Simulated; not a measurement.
# CuPt: one contact scaled

The task here is to estimate one member of a computed series from the others.

Program: an electronic-structure code. Level of theory: DFT PBE, with the methods named in each step. These are calculated values, not measurements.

4 further runs of the same task are left out: 3 that didn't finish, 1 set aside as unsound or not needed. Runs told in other sessions of the task aren't counted.

### The starting structure

Symmetry: R-3m, No. 166, trigonal system. Conventional cell: a = 2.725 Å, b = 2.725 Å, c = 12.733 Å, α = 90.00°, β = 90.00°, γ = 120.00°. Around Cu (site symmetry -3m) lie 6 Pt at 2.64 Å and 6 Cu at 2.72 Å. Around Pt (site symmetry -3m) lie 6 Cu at 2.64 Å and 6 Pt at 2.72 Å.

As a file:

```cif
data_structure
_symmetry_space_group_name_H-M 'R-3m:H'
_symmetry_Int_Tables_number 166
_cell_length_a 2.7246
_cell_length_b 2.7246
_cell_length_c 12.7334
_cell_angle_alpha 90.000
_cell_angle_beta 90.000
_cell_angle_gamma 120.000
_cell_volume 81.86
loop_
_atom_site_label
_atom_site_type_symbol
_atom_site_symmetry_multiplicity
_atom_site_Wyckoff_symbol
_atom_site_fract_x
_atom_site_fract_y
_atom_site_fract_z
_atom_site_occupancy
Cu1 Cu 3 a 0.00000 0.00000 0.00000 1
Pt1 Pt 3 b 0.66667 0.33333 0.83333 1
```

The file gives the conventional cell by its symmetry; the runs use the cell typed in the input.

Atoms are numbered in the order of the input: Cu1, Pt2.

The first run:

File input.yaml:

```yaml
crystal:
  lattice:
    - [1.3622969706, 0.7865225227, 4.24445499]
    - [-1.3622969706, 0.7865225227, 4.24445499]
    - [0.0, -1.5730450454, 4.24445499]
  atoms:
    - { symbol: Cu, position: [0.0, 0.0, 0.0] }
    - { symbol: Pt, position: [0.5, 0.5, 0.5] }
kpoints:
  mp_grid: { grid: [13, 13, 13] }
scf:
  occupations: { method: fermi_dirac, width: 0.05 }
hamiltonian:
  xc: pbe
  pseudopotentials: { kind: all_electron, lapw: { basis_error: 0.001 } }
output:
  forces: true
  stress: true
  eigenvalues: true
  populations: true
```

On the command line:

```console
$ dft run input.yaml --threads 1 --pin off --max-ram 2048MiB --backend cpu --events-out ev --progress --plain --runs-dir out
```

Among the steps run: The bond as given, LAPW; Shortest bond scaled by 1, norm-conserving; Shortest bond scaled by 0.94, LAPW.

One of the session's tables, all rows but one given; the rest of the session is left out.

```
              method  length (Å)  F from the given length (eV/cell)  force along the bond (eV/Å)  pressure (GPa)  largest force (eV/Å)
                LAPW       2.483                              0.101                        1.312            8.01                 1.461
                LAPW       2.642                              0.000                        0.000            5.60                 0.000
                 PAW       1.691                              9.437                       38.188          150.59                38.375
                 PAW       2.166                              1.142                        6.017           30.02                 6.346
                 PAW       2.325                              0.440                        3.096           15.69                 3.364
                 PAW       2.483                                  ?                            ?               ?                     ?
                 PAW       2.642                              0.000                        0.000            5.62                 0.000
PAW (cutoff 1000 eV)       1.691                                  –                       38.150          150.45                38.336
     norm-conserving       2.642                              0.000                        0.000            5.75                 0.000
```

Estimate the missing values for PAW, 2.483.

**Answer.** F from the given length (eV/cell): 0.101; force along the bond (eV/Å): 1.311; pressure (GPa): 8.03; largest force (eV/Å): 1.461.

Timing: 9 timed runs behind this (inputs of 2 atoms) needed 10 s to 8 min of wall time each (median 49 s), on one thread of Arm Neoverse V1. The hosts were shared with other jobs. The program was a development build.
